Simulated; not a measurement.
The following input was run with an electronic-structure code.

```yaml
crystal:
  lattice:
    - [3.1458754973, 0.0, 0.0]
    - [-1.5729377486, 2.7244080978, 0.0]
    - [0.0, 0.0, 15.4115795254]
  atoms:
    - { symbol: Ga, position: [0.0, 0.0, 0.0] }
    - { symbol: "N", position: [0.0, 0.0, 0.125] }
    - { symbol: Ga, position: [0.3333333333, 0.6666666667, 0.1666666667] }
    - { symbol: "N", position: [0.3333333333, 0.6666666667, 0.2916666667] }
    - { symbol: Ga, position: [0.6666666667, 0.3333333333, 0.3333333333] }
    - { symbol: "N", position: [0.6666666667, 0.3333333333, 0.4583333333] }
    - { symbol: Ga, position: [0.0, 0.0, 0.5] }
    - { symbol: "N", position: [0.0, 0.0, 0.625] }
    - { symbol: Ga, position: [0.3333333333, 0.6666666667, 0.6666666667] }
    - { symbol: "N", position: [0.3333333333, 0.6666666667, 0.7916666667] }
    - { symbol: Mn, position: [0.6666666667, 0.3333333333, 0.8333333333] }
    - { symbol: "N", position: [0.6666666667, 0.3333333333, 0.9583333333] }
basis:
  ecutwfc: 420
kpoints:
  mp_grid: { grid: [12, 12, 4] }
hamiltonian:
  xc: pbesol
scf:
  occupations: { method: gaussian, width: 0.1 }
output:
  forces: true
  stress: true
  eigenvalues: true
  populations: true
relax:
  adjacent_minimum: "off"
  f_tol: 0.01
  max_steps: 45
  cell: { stress_tol: 0.05 }
```

Command:
```bash
dft run input.yaml --threads 2 --pin off --max-ram 5120MiB --backend cpu --events-out ev --progress --plain --runs-dir out
```

All numbers below come from DFT PBEsol, scalar-relativistic, plane waves, PAW.

Abridged output (final results; tables in files aren't shown):

```
SCF 8 converged in 9 iterations: F = -24861.002136 eV  dr2 = 4.74e-11
SCF converged after 9 iterations
Free energy (F): -24861.002136 eV
Harris-Foulkes:  -24861.002136 eV  (|F-HF|=4.73e-11)
Internal energy: -24860.987710 eV  (E = F + TS)
E sigma→0 (E₀):  -24860.994923 eV
Entropy (-TS):   -0.014426 eV (-1.202 meV/atom)
Fermi energy:    11.753339 eV
--- Per-component energies (eV) ---
  E_band       = -263.314587
  E_kinetic    = 1671.232085
  E_local      = -12090.739121  (includes V_loc(G=0)·N_el)
  E_nonlocal   = 2664.032865
  E_hartree    = 5440.294805
  E_xc         = -811.708632
  E_vxc        = -891.553258  (∫ρ·V_xc dr)
  E_paw        = -11769.317016  (= ΣΔE_a)
  E_vpaw       = -2496.877156  (= ΣTr[D̂ρ^β])
  E_aug_tail   = 0.000223  (compensation charges beyond the density's cutoff)
  E_ewald      = -9969.436051
  E_core_change = 4.653132  (= ΣΔE_core)
  E_smearing   = -0.014426  (= −TS)
--- Forces (eV/Å), atoms counted from 1 ---
  atom   1  Ga     0.00000000     0.00000000     0.00025648
  atom   2  N      0.00000000     0.00000000     0.00001436
  atom   3  Ga     0.00000000     0.00000000    -0.00028075
  atom   4  N      0.00000000     0.00000000     0.00013905
  atom   5  Ga     0.00000000     0.00000000     0.00040390
  atom   6  N      0.00000000     0.00000000    -0.00029902
  atom   7  Ga     0.00000000     0.00000000     0.00040892
  atom   8  N      0.00000000     0.00000000     0.00072452
  atom   9  Ga     0.00000000     0.00000000    -0.00051089
  atom  10  N      0.00000000     0.00000000    -0.00132117
  atom  11  Mn     0.00000000     0.00000000     0.00095515
  atom  12  N      0.00000000     0.00000000    -0.00048657
--- Stress (GPa, compression-positive) ---
       -0.019692       0.000000       0.000000
        0.000000      -0.019692       0.000000
        0.000000       0.000000      -0.020979
  P = ⅓ Tr σ = -0.0201 GPa (-0.201 kbar)
--- Band table (eV; the first three rows and the last of 69) ---
  k-point 0: bands = ["-67.3923", "-36.3686", "-36.2467", "-36.2467", "-5.9563", "-5.6440", "-5.4327", "-5.1422", "-4.9380", "-4.5372", "-3.5962", "-3.5962", "-3.4201", "-3.4201", "-3.3781", "-3.3261", "-3.3261", "-3.2957", "-3.2957", "-3.1722", "-3.1722", "-3.1651", "-3.1184", "-3.1184", "-3.0837", "-3.0837", "-2.9959", "-2.9959", "-2.8705", "-2.8705", "-2.7808", "-2.7808", "-2.7713", "-2.4957", "-1.8799", "3.1039", "4.2242", "5.2754", "6.5642", "6.5642", "6.8768", "8.2245", "9.2070", "9.2070", "9.3149", "9.3149", "9.5233", "9.5233", "9.5475", "9.8231", "9.8231", "10.1106", "10.1106", "11.6707", "11.6707", "12.1995", "13.1741", "13.9154", "14.1053", "14.7942", "15.1193", "15.2141", "15.2141 ...
  k-point 1: bands = ["-67.3923", "-36.3686", "-36.2467", "-36.2467", "-5.9517", "-5.6677", "-5.3987", "-5.1594", "-4.9358", "-4.5371", "-3.5962", "-3.5962", "-3.4201", "-3.4201", "-3.3791", "-3.3261", "-3.3261", "-3.2957", "-3.2957", "-3.1722", "-3.1722", "-3.1466", "-3.1184", "-3.1184", "-3.0837", "-3.0837", "-2.9959", "-2.9959", "-2.8705", "-2.8705", "-2.8484", "-2.7808", "-2.7808", "-2.4000", "-1.9183", "3.1490", "4.1133", "5.3856", "6.5641", "6.5641", "6.8139", "8.2558", "9.2109", "9.2109", "9.3071", "9.3071", "9.5294", "9.5294", "9.5303", "9.8203", "9.8203", "10.1111", "10.1111", "11.6707", "11.6707", "12.2434", "13.1136", "13.8332", "14.2552", "14.7509", "15.1197", "15.2141", "15.2141 ...
  k-point 2: bands = ["-67.3923", "-36.3686", "-36.2467", "-36.2467", "-5.9467", "-5.6880", "-5.3645", "-5.1802", "-4.9337", "-4.5371", "-3.5962", "-3.5962", "-3.4201", "-3.4201", "-3.3800", "-3.3261", "-3.3261", "-3.2957", "-3.2957", "-3.1722", "-3.1722", "-3.1220", "-3.1184", "-3.1184", "-3.0837", "-3.0837", "-2.9959", "-2.9959", "-2.9127", "-2.8705", "-2.8705", "-2.7808", "-2.7808", "-2.3118", "-1.9683", "3.2016", "4.0059", "5.4900", "6.5641", "6.5641", "6.7471", "8.2861", "9.2153", "9.2153", "9.2989", "9.2989", "9.5131", "9.5355", "9.5355", "9.8175", "9.8175", "10.1115", "10.1115", "11.6707", "11.6707", "12.2929", "13.0475", "13.7925", "14.3838", "14.6872", "15.1200", "15.2140", "15.2140 ...
  k-point 68: bands = ["-67.3859", "-36.3602", "-36.3011", "-36.2883", "-5.0704", "-4.9295", "-4.8076", "-4.6735", "-4.4715", "-4.1011", "-3.5232", "-3.4068", "-3.3405", "-3.3291", "-3.2620", "-3.2119", "-3.1932", "-3.1608", "-3.1115", "-3.0830", "-3.0625", "-3.0392", "-2.9944", "-2.9622", "-2.9426", "-2.9143", "-2.8561", "-2.8263", "-2.8189", "-2.5717", "-1.4416", "-1.2822", "-1.1606", "-1.0791", "-1.0411", "3.8359", "3.9545", "4.0768", "4.1730", "4.2740", "5.2856", "5.7188", "5.8822", "5.8878", "6.0811", "6.3842", "7.1426", "7.5476", "7.7200", "7.7911", "8.0208", "8.0390", "8.0427", "10.4578", "11.7784", "12.0267", "12.1644", "12.9666", "15.9808", "16.0785", "16.2594", "16.6875", "16.9637" ...
--- Relaxed structure (6 steps of the walk, 6 accepted, 2 SCFs on fresh bases) ---
  F+E_penalty+E_count = -24861.00213592 eV   max|allowed force component| = 1.321e-3 eV/Å   (the final SCF, on the basis selected at the relaxed cell)
  cell:  # Å, volume = 132.8055 Å³
    - [3.14771354, 0.0, 0.0]
    - [-1.57385677, 2.72599988, 0.0]
    - [0.0, 0.0, 15.47728867]
  atoms:
    - { symbol: Ga, position: [0.0, 0.0, -0.00455238] }
    - { symbol: N, position: [0.0, 0.0, 0.12225136] }
    - { symbol: Ga, position: [0.33333333, 0.66666666, 0.16445340] }
    - { symbol: N, position: [0.33333333, 0.66666666, 0.29074059] }
    - { symbol: Ga, position: [0.66666666, 0.33333333, 0.33297759] }
    - { symbol: N, position: [0.66666666, 0.33333333, 0.45924671] }
    - { symbol: Ga, position: [0.0, 0.0, 0.50149115] }
    - { symbol: N, position: [0.0, 0.0, 0.62769075] }
    - { symbol: Ga, position: [0.33333333, 0.66666666, 0.67048296] }
    - { symbol: N, position: [0.33333333, 0.66666666, 0.79903250] }
    - { symbol: Mn, position: [0.66666666, 0.33333333, 0.83167004] }
    - { symbol: N, position: [0.66666666, 0.33333333, 0.95451529] }
--- Löwdin populations: 12 sites ---
  site symbol q [e]
     0     Ga     12.3235
     1      N      5.7062
     2     Ga     12.2642
     3      N      5.7014
     4     Ga     12.2622
     5      N      5.7017
     6     Ga     12.2632
     7      N      5.7024
     8     Ga     12.3405
     9      N      5.6071
    10     Mn     14.1671
    11      N      5.6693
  spilling = 0.002647 (of n_electrons = 110.000000)
```

The relaxation met its thresholds.

Time: 6.2 min on 2 threads of Arm Neoverse V1, on a shared host, peak memory 0.82 GiB.

Spin polarisation was left out, and a magnetic state may lie lower.